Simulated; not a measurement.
# Generalised stacking fault in Al2O3

Level of theory: DFT PBE, scalar-relativistic, plane waves, PAW. The runs took a 420 eV cutoff, a Γ-centred 6×6×3 mesh and Gaussian smearing (0.05 eV). No spin polarisation. Energies are free energies at this smearing, counted from the undisturbed cell; pressure is positive in compression.

Zero of the scan (relaxed at this level):

```
CELL_PARAMETERS angstrom
-4.80871 0.00000 0.00000
-2.40435 -4.16446 0.00000
-2.40435 -1.38815 8.74897
ATOMIC_POSITIONS crystal
Al 0.07393 0.07393 0.60482
Al 0.57393 0.57393 0.10482
Al 0.17607 0.17607 0.29838
Al 0.67607 0.67607 0.79838
Al 0.42607 0.42607 0.54838
Al 0.92607 0.92607 0.04838
Al 0.32393 0.32393 0.85482
Al 0.82393 0.82393 0.35482
O 0.31882 0.62500 0.95160
O 0.81882 0.12500 0.45160
O 0.93118 0.31882 0.95160
O 0.43118 0.81882 0.45160
O 0.62500 0.93118 0.95160
O 0.12500 0.43118 0.45160
O 0.18118 0.87500 0.20160
O 0.68118 0.37500 0.70160
O 0.56882 0.18118 0.20160
O 0.06882 0.68118 0.70160
O 0.87500 0.56882 0.20160
O 0.37500 0.06882 0.70160
```

The cut lies on the cell's a–b face, a (0 0 1) plane (indices in the standard cell, whose axes needn't be the Cartesian ones shown) of area 20.03 Å², between layers 0.85 Å apart. Vector c is tilted by f times 1·a + 1·b (length 8.329 Å) with the atoms' Cartesian places fixed: one unrelaxed fault a cell.

```tsv
f	γ (mJ/m²)
0.0000	0
0.0833	3345
0.1667	9957
0.2500	7561
0.3333	6824
0.4167	8444
0.5000	17137
0.5833	9013
0.6667	3713
0.7500	8768
0.8333	15865
0.9167	4103
```

(1) Predict the gap on the mesh (eV) at each point.

Results:

(1)
```tsv
f	gap on the mesh (eV)
0.0000	5.85
0.0833	5.03
0.1667	3.70
0.2500	3.94
0.3333	5.05
0.4167	3.96
0.5000	3.80
0.5833	4.70
0.6667	5.09
0.7500	4.61
0.8333	4.15
0.9167	4.82
```

Timing: 12 of the runs behind this (PBE single point; inputs of 20 atoms) took 8.3 to 33 s of wall time each (median 22 s), on 2 threads of AMD EPYC 7R43 (Zen 3). Launch command: `dft run input.yaml --threads 2 --pin off --max-ram 5120MiB --backend cpu --events-out ev --progress --plain --runs-dir out`. The hosts were shared with other jobs. The program was a development build.
